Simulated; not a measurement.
**TaMo: enthalpy against pressure**

TaMo, Cmmm, a = 3.236 Å, b = 4.659 Å, c = 4.482 Å. The structure is a Materials Project entry; whether it is the stable form wasn't checked. The program: PBE, PAW, 420 eV, Γ-centred 16×16×10 mesh on 2 atoms, Gaussian smearing 0.10 eV; no spin polarisation. Cell and atoms are relaxed at each pressure, and no other structure is tried, so the rows at high pressure may lie past a change of phase. y is the enthalpy over the state at zero pressure; there V0 = 16.893 Å³/atom. The pressures are the targets, met within 0.05 GPa.

```
P (GPa) y (eV/atom)
   -2.0      -0.2118
    0.0       0.0000
    2.0       0.2099
    5.0       0.5215
   10.0            ?
   20.0       2.0266
   40.0       3.9229
```

Fit y = c1 P + c2 P² + c3 P³ to the other rows, say what c1 and c2 mean, and predict the missing value.

Least squares on the rows shown. y = 0.10541 P − 0.00022424 P² + 1.0231×10⁻⁶ P³. Since dH/dP = V, c1 is V0: 0.10541 eV/GPa × 160.2 = 16.887 Å³ against 16.893; c2 = −V0/(2B0) gives B0 = 235 GPa, where a Birch–Murnaghan fit to the volumes of the same runs (not shown) gives 225 GPa: a cubic over this range folds the higher terms into c2. At P = 10.0 the fit asked for gives 1.0327 eV/atom. The run gave 1.0324 eV/atom, so the fit is 0.0003 eV/atom too high, a small miss on the scale of the series.

Spin–orbit coupling is left out, which can shift energies with elements as heavy as these.

Timing: 7 of the runs behind this (inputs of 2 atoms) took 42 to 60 s of wall time each (median 52 s), on one thread (processor not recorded). For example: PBE cell relaxation, 52 s. The program was a development build.
